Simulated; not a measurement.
A run of the program is set up as follows.

Contents of input.yaml:

```yaml
crystal:
  lattice: { a: 2.4815337252, b: 2.5140084045, c: 2.5248026907, alpha: 60.1695386368, beta: 60.1824953225, gamma: 58.9717042044 }
  atoms:
    - { symbol: Fe, position: [0.0, 0.0, 0.0] }
kpoints:
  mp_grid: { grid: [13, 13, 13] }
  band_path:
    path: [[0.5, 0.5, 0.5], [0.0, 0.0, 0.0], [0.0, -0.5, 0.0]]
    npoints: 10
scf:
  occupations: { method: methfessel_paxton, width: 0.15 }
hamiltonian:
  xc: r2scan
  dispersion: d4
  pseudopotentials: { kind: all_electron, lapw: { basis_error: 0.0005 } }
  hubbard:
    sites: [{ species: Fe, l: d, u_eff: 6.2 }]
    double_counting: amf
    projectors: atomic
output:
  forces: true
  stress: true
  eigenvalues: true
  hubbard: {}
```

Potentials or basis: all-electron LAPW, scalar-relativistic.

Run with:

```console
$ dft run input.yaml --threads 2 --pin off --max-ram 6144MiB --backend cpu --events-out ev --progress --plain --runs-dir out
```

(1) What does it give for the band gap along the path?

(2) Predict the pressure.

## Answers

(1) none (metal or under the smearing width).

(2) -28.4 GPa.

Caveat: the pressure on the cell as given is tens of GPa; the run has no spin polarisation; U without spin polarisation on a metal has little footing; pairwise dispersion overbinds metals, which lowers pressure and volume; the U is typed as a test and isn't derived for this compound.

The r2SCAN+D4+U band structure behind this took 2.1 min of wall time on 2 threads of Intel Xeon 6975P-C (Granite Rapids), with a peak memory of 1.2 GiB. The host was shared, and the program was a development build.
